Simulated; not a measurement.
Mg-25 fingerprints of the forms of Mg3V2O8

Method: Kohn–Sham DFT, PBE, plane waves and PAW, scalar-relativistic, 420 eV cutoff. Q(Mg-25) = 199.4 mb, I = 5/2. The cells come from the Materials Project (computed, not necessarily observed phases), with the atoms as given or relaxed (PBE, cell held). Calculated pressures reach 4 GPa in size in them. Spin–orbit coupling is left out.

Task: Rank the structures by their largest Mg-25 |C_Q|, smallest first.
A. R-3m, 13 atoms in the cell run; Mg site: 6 O at 2.03–2.12 Å
B. Cmce, 26 atoms in the cell run; Mg sites: (1) 6 O at 2.04–2.12 Å. (2) 6 O at 2.02–2.15 Å.

Result: A (5.85 MHz), B (6.72 MHz).

Of two timed runs behind this (inputs of 13 to 26 atoms), the shorter took 36 s of wall time and the longer 68 s, on one thread of Arm Neoverse V1 or Arm Neoverse V2. The hosts were shared with other jobs. The program was a development build.
